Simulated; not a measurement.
SiTe2: band structure with PBEsol

The system is SiTe2.

```xyz
3
Lattice="3.8005 0.0000 0.0000 -1.9002 3.2913 0.0000 0.0000 0.0000 7.0791" Properties=species:S:1:pos:R:3 pbc="T T T"
Te    1.9002    1.0971    1.6041
Te    0.0000    2.1942    5.4750
Si    0.0000    0.0000    0.0000
```

The cell comes from a database or a generator and needn't be the stable form of this composition.

| Quantity | Value |
| --- | --- |
| Program | unnamed code |
| Task | band structure |
| Functional | PBEsol |
| Potentials or basis | JTH PAW |
| Cutoff | 540 eV (not typed: the program's choice for these potentials) |
| k mesh | 8 × 8 × 4 |
| Occupations | fermi-dirac, width 0.05 eV |
| Spin | no spin polarisation |
| Path | [["G", "M", "K", "G", "A", "L", "H", "A"], ["L", "M"], ["K", "H"]] |
| Points for each segment of the path | 14 |

```
Pressure               : -1.4 GPa
Largest force          : 0.113 eV/Å
Band gap on the k mesh : none (metal or under the smearing width)
```

Forces in eV/Å, atoms in the order of the input:
```
Te   0.000  0.000  0.113
Te   0.000  0.000 -0.113
Si   0.000  0.000  0.000
```

Stress tensor (GPa, compression positive):
```
-2.07  0.00  0.00
 0.00 -2.07  0.00
 0.00  0.00  0.01
```

Levels at the corners of the path, in eV from the Fermi level:
```csv
point,band 5,band 6,band 7,band 8,band 9,band 10,band 11,band 12
Γ,-0.62,-0.62,-0.08,-0.08,0.92,3.08,3.34,3.34
M,-3.21,-2.84,-1.75,-0.45,-0.19,2.83,3.95,4.27
K,-4.40,-4.24,-1.73,-1.73,0.34,4.92,4.92,5.45
Γ,-0.62,-0.62,-0.08,-0.08,0.92,3.08,3.34,3.34
A,-0.64,-0.64,-0.03,-0.03,1.72,2.93,3.21,3.21
L,-2.79,-2.64,-1.22,-0.70,-0.61,2.67,3.59,3.91
H,-4.63,-4.38,-1.04,-1.04,1.05,3.43,3.43,4.01
A,-0.64,-0.64,-0.03,-0.03,1.72,2.93,3.21,3.21
L,-2.79,-2.64,-1.22,-0.70,-0.61,2.67,3.59,3.91
M,-3.21,-2.84,-1.75,-0.45,-0.19,2.83,3.95,4.27
K,-4.40,-4.24,-1.73,-1.73,0.34,4.92,4.92,5.45
H,-4.63,-4.38,-1.04,-1.04,1.05,3.43,3.43,4.01
```

It took 10 s on 2 threads of Intel(R) Xeon(R) Processor @ 2.50GHz (Skylake/Cascade Lake), on a shared host, peak memory 0.42 GiB.

Caveat: spin-orbit coupling is left out, which moves the levels of the heavy elements; this functional lacks dispersion, which binds the layers, so the pressure and a relaxed spacing across them are unreliable.
